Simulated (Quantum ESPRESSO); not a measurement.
SiC (Moissanite 3C) under changes of volume

One of the cells (10.346 Å³/atom); the others are scaled copies at fixed shape and fractional positions:

```
Si C
1.0
     0.00000    2.17900    2.17900
     2.17900    0.00000    2.17900
     2.17900    2.17900    0.00000
Si C
1 1
Direct
  0.00000 0.00000 0.00000
  0.75000 0.75000 0.75000
```

```yaml
Program: Quantum ESPRESSO 7.5
Functional: r2SCAN
Dispersion: D3(BJ)
Potentials_or_basis: SG15 PBE 1.2
Cutoff: 1197 eV
Density_cutoff: 4789 eV
k_mesh: 8 × 8 × 8
Occupations: fermi-dirac, width 0.05 eV
Spin: no spin polarisation
```

| volume (Å³/atom) | energy over the lowest point (meV/atom) | pressure (GPa) | gap on the mesh (eV) |
| --- | --- | --- | --- |
| 9.725 | 26.82 | 15.0 | 1.69 |
| 9.932 | 11.15 | 9.3 | 1.70 |
| 10.139 | 2.42 | 4.2 | 1.71 |
| 10.346 | 0.00 | -0.4 | 1.72 |
| 10.553 | 3.29 | -4.6 | 1.73 |
| 10.760 | ? | ? | ? |
| 10.967 | 24.94 | -11.9 | 1.75 |

Q: What does the run at 10.760 Å³/atom give?

A: Energy over the lowest point 11.76 meV/atom; pressure -8.5 GPa; gap on the mesh 1.74 eV.

Worked out: A Birch-Murnaghan fit of order 3 (a polynomial in V^(-2/3)) to the other rows has its minimum at 10.33 Å³/atom with B0 = V·E''(V) = 222 GPa and B' = 3.9. It gives 11.76 meV/atom at 10.760 Å³/atom, against the run's 11.76, and -dE/dV = -8.4 GPa, against -8.5. A straight line through the other rows of the gap, of slope 0.499 eV per unit of ln V, gives 1.74 eV, against the run's 1.74.

Energies are extrapolated to zero smearing.

Caveats: the potentials were made for another functional, which shifts forces and pressure.

A mesh can miss the band edges.

Cost: 7 timed runs behind this (r2SCAN+D3(BJ) single point; inputs of 2 atoms) needed 1.8 to 2 min of wall time each (median 2 min), on 2 MPI ranks of Arm Neoverse V2. Launch command: `OMP_NUM_THREADS=1 mpirun -n 2 pw.x -nk 2 -in pw.in > pw.out`. The hosts were shared, so the times are rough.
